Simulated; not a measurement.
**Stationary points along a deformation path in SnS**

The calculation used an electronic-structure code, DFT PBE+D3(BJ), scalar-relativistic, plane waves, PAW. Cutoff 420 eV, Γ-centred 8×8×8 k-points, Gaussian smearing of 0.05 eV. No spin polarisation. Energies are free energies at this smearing, counted from the undisturbed cell; pressure is positive in compression.

Reference structure (as given, not relaxed at this level; it stands at -3.5 GPa; this form isn't the usual structure):

```
Sn S
1.0
     2.07400   -5.74000    0.00000
     2.07400    5.74000    0.00000
     0.00000    0.00000    4.17700
Sn S
2 2
Direct
  0.88000 0.12000 0.25000
  0.12000 0.88000 0.75000
  0.65100 0.34900 0.25000
  0.34900 0.65100 0.75000
```

At fixed volume and fractional coordinates, lengths along (0.000, 0.000, 1.000) are scaled against those across it; ρ is that ratio over its starting value. V = 24.863 Å³/atom. Δσ is the stress along the axis less the mean stress across it (compression positive).

```csv
ρ,ΔE (meV/atom),Δσ (GPa),space group
0.850,61.4,7.58,Cmcm
0.920,14.2,3.98,Cmcm
1.000,0.0,-0.74,Cmcm
1.100,33.7,-6.03,Cmcm
1.200,107.7,-10.27,Cmcm
```

How does the stress give the slope of the energy, and where is the energy stationary?

Along the path d ln(length) is 2/3 d ln ρ on the axis and −1/3 d ln ρ across it, so dE/d ln ρ = −(2/3) V Δσ: the energy falls with ρ where Δσ is positive. Δσ vanishes or changes sign between ρ = 0.920 and 1.000, a minimum (near 0.99 by linear interpolation). Pairs of stationary points between two samples would go unseen, and could change a minimum read from distant neighbours into a maximum.

Integrate that slope from ρ = 1 to 1.200 by the trapezoid rule.

With V/N in Å³ and 1 eV/Å³ = 160.2 GPa the slopes at ρ = 1.000, 1.100, 1.200 are 77, 624, 1063 meV/atom per unit of ln ρ. The steps add 33.4 + 73.4 = 106.7 meV/atom, against 107.7 from the energies; the trapezoid rule misses the curvature of the slope within each step.

Forces appear on the atoms along this scan, and letting them relax would lower the energy and soften the response. The gap closes along the scan, which can put kinks into the curve.

Cost: 5 of the runs behind this (PBE+D3(BJ) single point; inputs of 4 atoms) needed 14 to 15 s of wall time each (median 14 s), on one thread (processor not recorded). The program was a development build.
